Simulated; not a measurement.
## YBRh3: energy from the work of forces and stress

```
Y B Rh
1.0
     4.16410    0.00000    0.00000
     0.00000    4.16410    0.00000
     0.00000    0.00000    4.16410
Y B Rh
1 1 3
Direct
  0.00000 0.00000 0.00000
  0.50000 0.50000 0.50000
  0.00000 0.50000 0.50000
  0.50000 0.00000 0.50000
  0.50000 0.50000 0.00000
```

Level of theory: DFT PBE, scalar-relativistic, plane waves, PAW.

Cutoff 420 eV; k points 8×8×8 on the computed 5-atom cell (Γ-centred); Gaussian smearing, width 0.10 eV; no spin polarisation.

At the start the stress (GPa, compression positive, xx yy zz yz xz xy) is 5.01 5.01 5.01 0.00 0.00 0.00 and all forces are under 0.005 eV/Å. Each variant moves atoms by u and then strains the cell by ε, so an atom ends at (r + u)(1 + ε); shears are tensor components, each standing twice in ε. The starting volume is 72.20 Å³.

Variant 1: strain (xx yy zz yz xz xy, %) 4.35 4.35 4.35 0.00 0.00 0.00. There the stress is -14.71 -14.71 -14.71 0.00 0.00 0.00 GPa.

Variant 2: strain (xx yy zz yz xz xy, %) -3.60 -3.60 -3.60 0.00 0.00 0.00. There the stress is 33.67 33.67 33.67 0.00 0.00 0.00 GPa.

Variant 3: strain (xx yy zz yz xz xy, %) 1.85 1.85 1.29 0.26 0.26 -1.00, moves (Å) Y1 (0.013, 0.013, 0.132); B2 (-0.047, -0.047, -0.018); Rh3 (-0.072, 0.004, 0.057); Rh4 (0.004, -0.072, 0.057); Rh5 (0.102, 0.102, -0.229). There the stress is -1.08 -1.08 5.49 -1.65 -1.65 0.93 GPa and the forces (eV/Å) are Y1 (0.22, 0.22, -0.58); B2 (-0.46, -0.46, -2.38); Rh3 (1.11, 0.01, -0.64); Rh4 (0.01, 1.11, -0.64); Rh5 (-0.87, -0.87, 4.24).

Variant 4: strain (xx yy zz yz xz xy, %) 4.62 -5.29 -3.46 0.00 0.74 0.00, moves (Å) Y1 (0.004, 0.000, 0.011); B2 (-0.005, 0.000, -0.037); Rh3 (0.013, 0.000, 0.038); Rh4 (0.017, 0.000, -0.016); Rh5 (-0.029, 0.000, 0.004). There the stress is -0.45 28.75 23.14 0.00 -0.82 0.00 GPa and the forces (eV/Å) are Y1 (-0.08, 0.00, 0.04); B2 (0.16, 0.00, 0.58); Rh3 (-0.24, 0.00, -0.27); Rh4 (-0.01, 0.00, 0.34); Rh5 (0.18, 0.00, -0.70).

Estimate each change of free energy from forces and stresses by the trapezoid rule along the path (r + tu)(1 + tε), t from 0 to 1, and compare with the computed change.

The derivative of the energy along the path is −F·u(1 + tε) for the atoms and −V σ(1 + tε)⁻¹ : ε for the cell, with F, σ and V taken at t (σ positive in compression; 1 eV/Å³ = 160.2 GPa). Averaging t = 0 and t = 1 gives, in meV per atom:
```
variant work on atoms work on cell sum computed
      1            0.0          64.8   64.8      74.5
      2            0.0         176.5  176.5     168.7
      3          138.0         -11.1  126.8     127.0
      4            4.8         115.7  120.5     115.3
```

The rule is exact for a quadratic energy surface and overshoots a term ct³ by c/2, so the difference between the last two columns measures the net anharmonic part along the path (terms of opposite sign can cancel, and the finite basis adds a little): 0 to 13 % here.

Timing: 5 timed runs behind this (PBE single point; inputs of 5 atoms) took 7.5 to 76 s of wall time each (median 10 s), on one thread (processor not recorded). The program was a development build.
